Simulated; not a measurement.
# GeSe, space group Fm-3m: a phonon calculation by linear response

Program: the DFT code, driven from Python.

The script reads `gese.xyz`:
```text
2
Lattice="0.0 2.80845366 2.80845366 2.80845366 0.0 2.80845366 2.80845366 2.80845366 0.0" Properties=species:S:1:pos:R:3 pbc="T T T"
Ge    0.00000000    0.00000000    0.00000000
Se    2.80845366    2.80845366    2.80845366
```

Notebook, run cell by cell (the value of a cell's last expression is shown):

```python
from pathlib import Path
import warnings

import dft
import numpy as np
```

```python
warnings.simplefilter("ignore", dft.DeckWarning)
```

```python
structure = dft.Crystal.from_extxyz("gese.xyz")
```

```python
structure.resolved().sites[-1]
```

    Site(symbol='Se', position=(0.5, 0.5, 0.5), moment=None, axis=None, held=None, saved=None)

```python
calc = (
    structure.calculation()
    .functional("LDA")
    .pseudopotentials("paw")
    .occupations("Fermi-Dirac", width=0.05)
    .kpoints(6, 6, 6)
    .phonons("dfpt", points=[(0, 0, 0), (0.5, 0.5, 0.5)])
)
outcome = calc.run(runs_dir="runs")
ph = outcome.phonons
```

```python
for q in ph.qpoints:
    thz = np.asarray(q.omega_inv_cm) / 33.35641
    print("q = ({:.2f}, {:.2f}, {:.2f})".format(*q.q_frac), np.round(thz, 2) + 0.0, "THz")
```

    q = (0.00, 0.00, 0.00) [-3.67 -3.67 -3.67  0.    0.    0.  ] THz
    q = (0.50, 0.50, 0.50) [2.77 2.77 3.91 3.91 4.39 5.08] THz

What to keep in mind:
- The cell isn't relaxed first, so the values belong to this volume.
- A negative frequency stands for an imaginary mode.
- The gap on the mesh is very small: a semilocal functional closes or nearly closes the gap of many narrow semiconductors.
- No non-analytic term is added, so at the zone centre the longitudinal optical modes of a polar crystal aren't split off.
- The structure comes from a database of computed cells and needn't be a stable or known phase.
- The structure is taken as given; imaginary modes can come from an unrelaxed or unstable start.
- It ran for 18 s on 1 thread of Arm Neoverse V2, with other jobs on the host, peak memory 0.53 GiB.
